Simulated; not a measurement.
Crystal: Mg5Se.

```
Se Mg
1.0
     5.42047   -1.72051    0.00000
     5.42047    1.72051    0.00000
    -2.39049    0.00000    7.55143
Se Mg
1 5
Direct
  0.58323 0.58323 0.70353
  0.27959 0.27959 0.67299
  0.95013 0.95013 0.45440
  0.65687 0.65687 0.29167
  0.33964 0.33964 0.10467
  0.02386 0.02386 0.93941
```

The cell comes from a database or a generator and needn't be the stable form of this composition.

* Program: an electronic-structure code
* Task: relaxation of cell and atoms
* Functional: PBEsol
* Dispersion: D3(BJ)
* Potentials or basis: built-in PAW
* Cutoff: 420 eV (not typed: the program's choice for these potentials)
* k mesh: 8 × 8 × 4
* Occupations: fermi-dirac, width 0.05 eV
* Spin: no spin polarisation

At the start: volume 23.47 Å³/atom.

**Question.** How do energy, volume and symmetry change on relaxing?

**Answer.** It ends after 7 steps and the volume is 21.50 Å³/atom (-8.4 %); space group Cm (No. 8, to 0.05 Å).

The path:
```
step  energy change (eV)  largest force (eV/Å)  volume (Å³)
   1              0.0000                0.1111       140.85
   2             -0.1123                0.0648       131.39
   3             -0.1209                0.0299       128.98
   4             -0.1218                0.0165       129.28
   5             -0.1222                0.0379       129.23
   6             -0.1228                0.0027       129.01
   7             -0.1224                0.0030       129.01
```

Final structure:
```
CELL_PARAMETERS angstrom
5.24409 -1.70038 0.07080
5.24409 1.70038 0.07080
-2.21406 0.00000 7.20406
ATOMIC_POSITIONS crystal
Se 0.59037 0.59037 0.70310
Mg 0.28693 0.28693 0.67156
Mg 0.95107 0.95107 0.45216
Mg 0.65448 0.65448 0.29727
Mg 0.33071 0.33071 0.10106
Mg 0.01977 0.01977 0.94152
```

Caveat: the plane-wave basis is chosen anew once the cell has moved, so the energies of steps on either side of that aren't comparable; pairwise dispersion overbinds metals, which lowers pressure and volume; the PAW data sets come from PBE, with cores solved anew for the run's functional, which leaves a small shift of forces and pressure.

Time and hardware: the PBEsol+D3(BJ) cell relaxation behind this (6 atoms in its input) took 2.7 min of wall time on 2 threads of Intel Xeon Platinum 8375C (Ice Lake), with a peak memory of 0.66 GiB. Launch command: `dft run input.yaml --threads 2 --pin off --max-ram 5632MiB --backend cpu --events-out ev --progress --plain --runs-dir out`. The host was shared, so the time is rough. The program was a development build.
